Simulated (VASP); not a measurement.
# CsCl (Pm-3m) in VASP: single point with PBE+D3(BJ)

Aim: the single point of CsCl with PBE+D3(BJ).

Program: VASP 6.6.1. These are calculated values, not measurements. Logs are shortened: lines on timing, memory, paths and dates and some standing lists are left out, and cuts for length are marked.

### Step 1. Starting point

Symmetry: Pm-3m, No. 221, cubic system. Conventional cell: a = 4.132 Å, b = 4.132 Å, c = 4.132 Å, α = 90.00°, β = 90.00°, γ = 90.00°. Around Cs (site symmetry m-3m) lie 8 Cl at 3.58 Å. Cl (site symmetry m-3m) is surrounded by 8 Cs at 3.58 Å.

### Step 2. Single point, PBE+D3(BJ)

Input file INCAR:

```
SYSTEM = CsCl
  PREC = Accurate
  ENCUT = 520
  EDIFF = 1E-7
  ISMEAR = 0
  SIGMA = 0.02
  LREAL = .False.
  LASPH = .True.
  NELM = 60
  ALGO = Normal
  ISIF = 2
  LWAVE = .False.
  LCHARG = .True.
  GGA = PE
  IVDW = 12
  LELF = .True.
  LVHAR = .True.
  NBANDS = 15
```

Input file KPOINTS:

```
Automatic mesh
0
Gamma
  6 6 6
  0 0 0
```

Input file POSCAR:

```
CsCl
1.0
    4.1315299684      0.0000000000      0.0000000000
    0.0000000000      4.1315299684      0.0000000000
    0.0000000000      0.0000000000      4.1315299684
Cs Cl
1 1
Direct
    0.0000000000      0.0000000000      0.0000000000
    0.5000000000      0.5000000000      0.5000000000
```

Potentials or basis: VASP PAW PBE potentials, release 64 (Cs_sv, Cl).

Started as:

```
$ cat potpaw_PBE.64/Cs_sv/POTCAR potpaw_PBE.64/Cl/POTCAR > POTCAR
$ mpirun -np 1 vasp_std > vasp.out
```

OUTCAR:

```text
SYSTEM = CsCl
   PREC = Accurate
   ENCUT = 520
   EDIFF = 1E-7
   ISMEAR = 0
   LREAL = .False.
   LASPH = .True.
   NELM = 60
   ISIF = 2
   GGA = PE
   IVDW = 12
 IVDW          = 12

 ion  position               nearest neighbor table
   1  0.000  0.000  0.000-
   2  0.500  0.500  0.500-

  LATTYP: Found a simple cubic cell.
 ALAT       =     4.1315299684

  Lattice vectors:

 A1 = (   4.1315299684,   0.0000000000,   0.0000000000)
 A2 = (   0.0000000000,   4.1315299684,   0.0000000000)
 A3 = (   0.0000000000,   0.0000000000,   4.1315299684)

Analysis of symmetry for initial positions (statically):
=====================================================================
 Subroutine PRICEL returns:
 Original cell was already a primitive cell.

 Routine SETGRP: Setting up the symmetry group for a
 simple cubic supercell.

 Subroutine GETGRP returns: Found 48 space group operations
 (whereof 48 operations were pure point group operations)
 out of a pool of 48 trial point group operations.

The static configuration has the point symmetry O_h .

Analysis of symmetry for dynamics (positions and initial velocities):
=====================================================================
 Subroutine PRICEL returns:
 Original cell was already a primitive cell.

 Routine SETGRP: Setting up the symmetry group for a
 simple cubic supercell.

 Subroutine GETGRP returns: Found 48 space group operations
 (whereof 48 operations were pure point group operations)
 out of a pool of 48 trial point group operations.

The dynamic configuration has the point symmetry O_h .

 Subroutine INISYM returns: Found 48 space group operations
 (whereof 48 operations are pure point group operations),
 and found     1 'primitive' translations

----------------------------------------------------------------------------------------

                                     Primitive cell

  volume of cell :      70.5233

  direct lattice vectors                    reciprocal lattice vectors
     4.131529968  0.000000000  0.000000000     0.242041086  0.000000000  0.000000000
     0.000000000  4.131529968  0.000000000     0.000000000  0.242041086  0.000000000
     0.000000000  0.000000000  4.131529968     0.000000000  0.000000000  0.242041086

  length of vectors
     4.131529968  4.131529968  4.131529968     0.242041086  0.242041086  0.242041086

  position of ions in fractional coordinates (direct lattice)
     0.000000000  0.000000000  0.000000000
     0.500000000  0.500000000  0.500000000

  ion indices of the primitive-cell ions
   primitive index   ion index
                 1           1
                 2           2

----------------------------------------------------------------------------------------

 KPOINTS: Automatic mesh

Automatic generation of k-mesh.
 Grid dimensions read from file:
 generate k-points for:    6    6    6

 Generating k-lattice:

  Cartesian coordinates                     Fractional coordinates (reciprocal lattice)
     0.040340181  0.000000000  0.000000000     0.166666667  0.000000000  0.000000000
     0.000000000  0.040340181  0.000000000     0.000000000  0.166666667  0.000000000
     0.000000000  0.000000000  0.040340181     0.000000000  0.000000000  0.166666667

  Length of vectors
     0.040340181  0.040340181  0.040340181

  Shift w.r.t. Gamma in fractional coordinates (k-lattice)
     0.000000000  0.000000000  0.000000000

 Subroutine IBZKPT returns following result:
 ===========================================

 Found     20 irreducible k-points:

 Following reciprocal coordinates:
            Coordinates               Weight
  0.000000  0.000000  0.000000      1.000000
  0.166667  0.000000  0.000000      6.000000
  0.333333  0.000000  0.000000      6.000000
  0.500000  0.000000  0.000000      3.000000
  0.166667  0.166667  0.000000     12.000000
  0.333333  0.166667  0.000000     24.000000
[... 12 lines left out ...]
  0.500000  0.500000  0.333333      6.000000
  0.500000  0.500000  0.500000      1.000000
   k-points           NKPTS =     20   k-points in BZ     NKDIM =     20   number of bands    NBANDS=     15
   number of dos      NEDOS =    301   number of ions     NIONS =      2
   total plane-waves  NPLWV =  32768
   dimension x,y,z NGX =    32 NGY =   32 NGZ =   32
   dimension x,y,z NGXF=    64 NGYF=   64 NGZF=   64
   ions per type =               1   1
   NGX,Y,Z   is equivalent  to a cutoff of  12.88, 12.88, 12.88 a.u.
   NGXF,Y,Z  is equivalent  to a cutoff of  25.75, 25.75, 25.75 a.u.
 SYSTEM =  CsCl
   PREC   = accura    normal or accurate (medium, high low for compatibility)
   ISTART =      0    job   : 0-new  1-cont  2-samecut
   ICHARG =      2    charge: 1-file 2-atom 10-const
   ISPIN  =      1    spin polarized calculation?
   LNONCOLLINEAR =      F non collinear calculations
   LSORBIT =      F    spin-orbit coupling
   LASPH  =      T    aspherical Exc in radial PAW
   ENCUT  =  520.0 eV  38.22 Ry    6.18 a.u.   7.68  7.68  7.68*2*pi/ulx,y,z
   NELM   =     60;   NELMIN=  2; NELMDL= -5     # of ELM steps
   EDIFF  = 0.1E-06   stopping-criterion for ELM
   LREAL  =      F    real-space projection
   EDIFFG = 0.1E-05   stopping-criterion for IOM
   NSW    =      0    number of steps for IOM
   IBRION =     -1    ionic relax: 0-MD 1-quasi-New 2-CG
   NFREE  =      0    steps in history (QN), initial steepest desc. (CG)
   ISIF   =      2    stress and relaxation
   ISYM   =      2    0-nonsym 1-usesym 2-fastsym
   POTIM  = 0.5000    time-step for ionic-motion
   TEBEG  =    0.0;   TEEND  =   0.0 temperature during run
   PSTRESS=    0.0 pullay stress
   NELECT =      16.0000    total number of electrons
   NUPDOWN=      -1.0000    fix difference up-down
   EMIN   =  10.00;   EMAX   =-10.00  energy-range for DOS
   EFERMI =   0.00;   METHOD = LEGACY
   ISMEAR =     0;   SIGMA  =   0.02  broadening in eV -4-tet -1-fermi 0-gaus
   EFERMI_NEDOS =   21; number of points for ismear=-14 and -15
   IALGO  =     38    algorithm
   IMIX   =      4    mixing-type and parameters
     AMIX     =   0.40;   BMIX     =  1.00
     AMIX_MAG =   1.60;   BMIX_MAG =  1.00
  volume/ion in A,a.u.               =      35.26       237.96
  Fermi-wavevector in a.u.,A,eV,Ry     =   0.998475  1.886844 13.564363  0.996953
  Thomas-Fermi vector in A             =   2.130701
   LORBIT       =      0    0 simple, 1 ext, 2 COOP (PROOUT), +10 PAW based schemes
   GGA     = PE    functional components
   LHFCALC =     F    Hartree Fock is set to
   AEXX    =    0.0000 exact exchange contribution
   IVDW    =    12    specifies the selected vdW correction
   LEPSILON=     F    determine dielectric tensor
   LRPA    =     F    only Hartree local field effects (RPA)
 non-spin polarized calculation
 Gauss-broadening in eV      SIGMA  =   0.02
  energy-cutoff  :      520.00
  volume of cell :       70.52
 maximum number of plane-waves:      1935
 NGX is ok and might be reduce to    32
   NGX = 15   NGY = 15   NGZ = 15

 number of electron      16.0000003 magnetization

 Free energy of the ion-electron system (eV)
  ---------------------------------------------------
  ext. energy  EPLUGINS =         0.00000000
  ---------------------------------------------------
  free energy    TOTEN  =        -6.52977337 eV

  energy without entropy =       -6.52977337  energy(sigma->0) =       -6.52977337

 E-fermi :  -0.2631     XC(G=0):  -8.2287

 val. band max:       -0.3493711901   @ k =   0.0000   0.0000   0.0000
 cond. band min:       4.8833356162   @ k =   0.0000   0.0000   0.0000
 fundamental gap:      5.2327068063
 Fermi energy:        -0.2630818125

 k-point     1 :       0.0000    0.0000    0.0000
  band No.  band energies     occupation
      1     -19.7390      2.00000
      2     -12.5186      2.00000
      3      -6.2301      2.00000
      4      -6.2301      2.00000
      5      -6.2301      2.00000
      6      -0.3494      2.00000
      7      -0.3494      2.00000
      8      -0.3494      2.00000
      9       4.8833      0.00000
     10       5.0511      0.00000
     11       5.0511      0.00000
     12       9.6566      0.00000
     13       9.6566      0.00000
     14       9.6566      0.00000
     15      12.8348      0.00000

 k-point     2 :       0.1667    0.0000    0.0000
  band No.  band energies     occupation
      1     -19.7193      2.00000
      2     -12.5279      2.00000
      3      -6.3758      2.00000
      4      -6.1966      2.00000
      5      -6.1966      2.00000
      6      -0.6922      2.00000
      7      -0.4048      2.00000
      8      -0.4048      2.00000
      9       5.2345      0.00000
     10       5.4829      0.00000
     11       5.7180      0.00000
     12       9.4434      0.00000
     13       9.4434      0.00000
     14       9.8120      0.00000
     15      11.4044      0.00000

 k-point     3 :       0.3333    0.0000    0.0000
  band No.  band energies     occupation
      1     -19.6793      2.00000
      2     -12.5495      2.00000
      3      -6.6363      2.00000
      4      -6.1274      2.00000
      5      -6.1274      2.00000
      6      -1.2588      2.00000
      7      -0.5204      2.00000
      8      -0.5204      2.00000
      9       5.7107      0.00000
     10       6.6044      0.00000
     11       7.3984      0.00000
     12       9.1876      0.00000
     13       9.1876      0.00000
     14       9.7027      0.00000
     15      10.1979      0.00000
[... 271 lines left out ...]
 k-point    19 :       0.5000    0.5000    0.3333
  band No.  band energies     occupation
      1     -19.5429      2.00000
      2     -12.3741      2.00000
      3      -6.8164      2.00000
      4      -6.8164      2.00000
      5      -6.5818      2.00000
      6      -1.2668      2.00000
      7      -1.2668      2.00000
      8      -1.2093      2.00000
      9       7.4669      0.00000
     10       7.9283      0.00000
     11       7.9283      0.00000
     12       8.3655      0.00000
     13      10.5438      0.00000
     14      10.5438      0.00000
     15      11.9941      0.00000

 k-point    20 :       0.5000    0.5000    0.5000
  band No.  band energies     occupation
      1     -19.5267      2.00000
      2     -12.3540      2.00000
      3      -6.7544      2.00000
      4      -6.7544      2.00000
      5      -6.7544      2.00000
      6      -1.4299      2.00000
      7      -1.4299      2.00000
      8      -1.4299      2.00000
      9       8.1186      0.00000
     10       8.1186      0.00000
     11       8.1186      0.00000
     12      10.1436      0.00000
     13      10.1436      0.00000
     14      10.1436      0.00000
     15      12.0510      0.00000

------------------------ aborting loop because EDIFF is reached ----------------------------------------

 Edisp (eV)   -0.41264

 E8    (eV) :    -0.2079

  FORCE on cell =-STRESS in cart. coord.  units (eV):
  Direction    XX          YY          ZZ          XY          YZ          ZX
  --------------------------------------------------------------------------------------
  -------------------------------------------------------------------------------------
  Total       0.01274     0.01274     0.01274     0.00000    -0.00000     0.00000
  in kB       0.28942     0.28942     0.28942     0.00000    -0.00000     0.00000
  external pressure =        0.29 kB  Pullay stress =        0.00 kB

 VOLUME and BASIS-vectors are now :
 -----------------------------------------------------------------------------
  energy-cutoff  :      520.00
  volume of cell :       70.52
      direct lattice vectors                 reciprocal lattice vectors
     4.131529968  0.000000000  0.000000000     0.242041086  0.000000000  0.000000000
     0.000000000  4.131529968  0.000000000     0.000000000  0.242041086  0.000000000
     0.000000000  0.000000000  4.131529968     0.000000000  0.000000000  0.242041086

 POSITION                                       TOTAL-FORCE (eV/Angst)
 -----------------------------------------------------------------------------------
      0.00000      0.00000      0.00000         0.000000      0.000000      0.000000
      2.06576      2.06576      2.06576         0.000000      0.000000      0.000000
 -----------------------------------------------------------------------------------
    total drift:                                0.000000      0.000000     -0.000000

  FREE ENERGIE OF THE ION-ELECTRON SYSTEM (eV)
  ---------------------------------------------------
  free  energy   TOTEN  =        -6.9424158464 eV

  energy  without entropy=       -6.9424158464  energy(sigma->0) =       -6.94241585
```

It took 25 s on 1 thread of AMD EPYC 7R43 (Zen 3), shared host; peak memory 0.15 GiB.

Results:

```
Free energy                : -6.9424 eV
Pressure                   : 0.0 GPa
Band gap on the k mesh     : 5.23 eV, direct
Dispersion energy per atom : -0.206 eV
```

Levels at points of the mesh, in eV from the valence-band top:
```tsv
k point	band 4	band 5	band 6	band 7	band 8	band 9	band 10	band 11	band 12	band 13
(0.00, 0.00, 0.00)	-5.88	-5.88	0.00	0.00	0.00	5.23	5.40	5.40	10.01	10.01
(0.50, 0.00, 0.00)	-5.74	-5.74	-1.15	-0.23	-0.23	6.41	7.58	8.85	9.27	9.48
(0.50, 0.50, 0.00)	-6.64	-5.66	-0.43	-0.43	-0.05	5.94	6.02	7.97	7.97	11.90
(0.50, 0.50, 0.50)	-6.41	-6.41	-1.08	-1.08	-1.08	8.47	8.47	8.47	10.49	10.49
```

Caveat: spin-orbit coupling is left out, which moves the levels of the heavy elements.
